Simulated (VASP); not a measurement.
# TaAgO3 (R3c) in VASP: settings compared, part 3 of 3

VASP 6.6.1. The steps go on from the part before.

## 5. Relaxation of cell and atoms, PBEsol

This run uses another cell than the first one, of 11.96 Å³/atom, 0.989 times its volume.

INCAR

```
PREC     = Accurate       # precision mode
ENCUT    = 600            # plane-wave cutoff, eV
EDIFF    = 1E-7           # SCF threshold, eV
ISMEAR   = 0              # smearing method
SIGMA    = 0.03           # smearing width, eV
LREAL    = F              # projectors in reciprocal space
LASPH    = T              # aspherical terms in the spheres
NELM     = 80             # most SCF steps
ALGO     = Normal         # electronic algorithm
ISIF     = 3              # what is computed and relaxed
LWAVE    = F              # write WAVECAR
LCHARG   = F              # write CHGCAR
GGA      = PS             # functional
IBRION   = 2              # ionic algorithm
NSW      = 90             # ionic steps
EDIFFG   = -0.005         # ionic threshold
KPAR     = 4
```

KPOINTS

```
regular mesh
0
Gamma
  6 6 6
```

POSCAR

```
TaAgO3                                  
1.0
    2.7380989434      1.5808421621      4.6058325096
   -2.7380989434      1.5808421621      4.6058325096
   -0.0000000000     -3.1616843240      4.6058325096
  Ta              Ag              O             
     2     2     6
Direct
     0.0006636354076345    0.0006636354076345    0.0006636354076346
     0.5006636354076345    0.5006636354076345    0.5006636354076345
     0.2501978668764054    0.2501978668764054    0.2501978668764055
     0.7501978668764057    0.7501978668764057    0.7501978668764059
     0.8195805965982480    0.6815161453728640    0.2502417557448510
     0.2502417557448507    0.8195805965982476    0.6815161453728641
     0.6815161453728638    0.2502417557448511    0.8195805965982473
     0.7502417557448510    0.1815161453728637    0.3195805965982469
     0.1815161453728636    0.3195805965982475    0.7502417557448507
     0.3195805965982473    0.7502417557448505    0.1815161453728641
```

Potentials or basis: VASP PAW PBE potentials, release 64 (Ta_pv, Ag, O).

Command:

```
$ cat potpaw_PBE.64/Ta_pv/POTCAR potpaw_PBE.64/Ag/POTCAR potpaw_PBE.64/O/POTCAR > POTCAR
$ mpirun -np 4 vasp_std > vasp.out
```

OUTCAR:

```text
PREC = Accurate
   ENCUT = 600
   EDIFF = 1E-7
   ISMEAR = 0
   LREAL = F
   LASPH = T
   NELM = 80
   ISIF = 3
   GGA = PS
   IBRION = 2
   NSW = 90
   EDIFFG = -0.005

 ion  position               nearest neighbor table
   1  0.001  0.001  0.001-   8 1.99  10 1.99   9 1.99   6 1.99   7 1.99   5 1.99   4 3.36   4 3.36
                             4 3.36   3 3.37   3 3.37   3 3.37   3 3.45   4 3.46
   2  0.501  0.501  0.501-   7 1.99   6 1.99   5 1.99  10 1.99   8 1.99   9 1.99   3 3.36   3 3.36
                             3 3.36   4 3.37   4 3.37   4 3.37   4 3.45   3 3.46
   3  0.250  0.250  0.250-   6 2.36   7 2.36   5 2.36   2 3.36   2 3.36   2 3.36   1 3.37   1 3.37
                             1 3.37   1 3.45   2 3.46
   4  0.750  0.750  0.750-  10 2.36   8 2.36   9 2.36   1 3.36   1 3.36   1 3.36   2 3.37   2 3.37
                             2 3.37   2 3.45   1 3.46
   5  0.820  0.682  0.250-   2 1.99   1 1.99   3 2.36
   6  0.250  0.820  0.682-   2 1.99   1 1.99   3 2.36
[... 352 lines left out ...]

 E-fermi :   4.3580     XC(G=0): -11.9553

 val. band max:        4.1501922101   @ k =  -0.3333   0.1667   0.1667
 cond. band min:       5.8633696720   @ k =   0.5000   0.5000   0.0000
 fundamental gap:      1.7131774619
 Fermi energy:         4.3580300351

 k-point     1 :       0.0000    0.0000    0.0000
  band No.  band energies     occupation
      1     -30.7399      2.00000
      2     -30.7399      2.00000
      3     -30.7216      2.00000
      4     -30.6467      2.00000
      5     -30.6467      2.00000
      6     -30.6234      2.00000
[... 1213 lines left out ...]
     47       9.7437      0.00000
     48       9.9277      0.00000

 [... further k-points ...]

------------------------ aborting loop because EDIFF is reached ----------------------------------------

  FORCE on cell =-STRESS in cart. coord.  units (eV):
  Direction    XX          YY          ZZ          XY          YZ          ZX
  --------------------------------------------------------------------------------------
  -------------------------------------------------------------------------------------
  Total       -0.0300661     -0.0300661     -0.0216471      0.0000000     -0.0000000     -0.0000000
  in kB       -0.4026665     -0.4026665     -0.2899130      0.0000000     -0.0000000     -0.0000000
  external PRESSURE =      -0.3650820 kB  Pullay stress =       0.0000000 kB
[... 25 lines left out ...]
  FREE ENERGIE OF THE ION-ELECTRON SYSTEM (eV)
  ---------------------------------------------------
  free  energy   TOTEN  =       -83.0703773801 eV

  energy  without entropy=      -83.0703773801  energy(sigma->0) =      -83.07037738

 reached required accuracy - stopping structural energy minimisation
```

OSZICAR:

```text
N       E                     dE             d eps       ncg     rms          rms(c)
DAV:   1     0.792487038192E+03    0.79249E+03   -0.47620E+04  3072   0.190E+03
[... 30 lines left out ...]
DAV:   1    -0.830704029963E+02   -0.31173E-04   -0.58779E-03  3072   0.396E-01    0.532E-02
DAV:   2    -0.830703832394E+02    0.19757E-04   -0.24057E-04  3072   0.912E-02    0.227E-02
DAV:   3    -0.830703790309E+02    0.42085E-05   -0.76300E-06  3552   0.189E-02    0.948E-03
DAV:   4    -0.830703778639E+02    0.11671E-05   -0.16409E-06  3344   0.710E-03    0.286E-03
DAV:   5    -0.830703775739E+02    0.29000E-06   -0.10012E-07  1856   0.259E-03    0.149E-03
DAV:   6    -0.830703773776E+02    0.19626E-06   -0.60068E-08  1536   0.141E-03    0.313E-04
DAV:   7    -0.830703773801E+02   -0.24702E-08   -0.10132E-08  1536   0.543E-04
   4 F= -.83070377E+02 E0= -.83070377E+02  d E =-.563428E-05
```

Wall time 2.7 min (4 MPI ranks of Intel Xeon Platinum 8488C (Sapphire Rapids), shared host); peak memory 0.46 GiB.

Results:

| Item | Value |
| --- | --- |
| Free energy | -83.0704 eV |
| Relaxed volume | 11.96 Å³/atom |
| Relaxed cell | a = 5.586 Å, b = 5.586 Å, c = 5.586 Å, α = 58.71°, β = 58.71°, γ = 58.71° |
| Space group after relaxing (to 0.05 Å) | R-3c (No. 167) |
| Energy gained by relaxing | 0.0 meV/atom |
| Ionic steps | 4 |
| Pressure after relaxing | 0.0 GPa |
| Largest force after relaxing | 0.005 eV/Å |
| Band gap on the k mesh | 1.71 eV, indirect (least direct gap 1.82 eV) |

Forces on the atoms (eV/Å):
```
Ta   0.000  0.000 -0.005
Ta   0.000  0.000 -0.005
Ag   0.000  0.000  0.004
Ag   0.000  0.000  0.004
O   -0.001  0.002  0.000
O   -0.002 -0.002  0.000
O    0.002 -0.001  0.000
O   -0.002 -0.001  0.000
O    0.001  0.002  0.000
O    0.002 -0.002  0.000
```

Final structure:
```
Ta Ag O
1.0
     2.73852    1.58108    4.60490
    -2.73852    1.58108    4.60490
     0.00000   -3.16217    4.60490
Ta Ag O
2 2 6
Direct
  0.00062 0.00062 0.00062
  0.50062 0.50062 0.50062
  0.25027 0.25027 0.25027
  0.75027 0.75027 0.75027
  0.81951 0.68141 0.25039
  0.25039 0.81951 0.68141
  0.68141 0.25039 0.81951
  0.75039 0.18141 0.31951
  0.18141 0.31951 0.75039
  0.31951 0.75039 0.18141
```

Levels at points of the mesh, in eV from the valence-band top:
```
           k point  band 38  band 39  band 40  band 41  band 42  band 43
(0.00, 0.00, 0.00)    -0.70    -0.17    -0.17     1.91     1.97     1.97
(0.50, 0.00, 0.00)    -0.39    -0.08    -0.08     3.31     3.31     3.79
(0.50, 0.50, 0.00)    -0.24    -0.13    -0.11     1.71     3.58     3.97
(0.50, 0.50, 0.50)    -0.34    -0.34    -0.34     3.32     3.32     4.03
```

Caveat: the PAW data sets were made with another functional, which shifts forces and pressure a little; spin-orbit coupling is left out, which moves the levels of the heavy elements. A k mesh can miss the band edges.
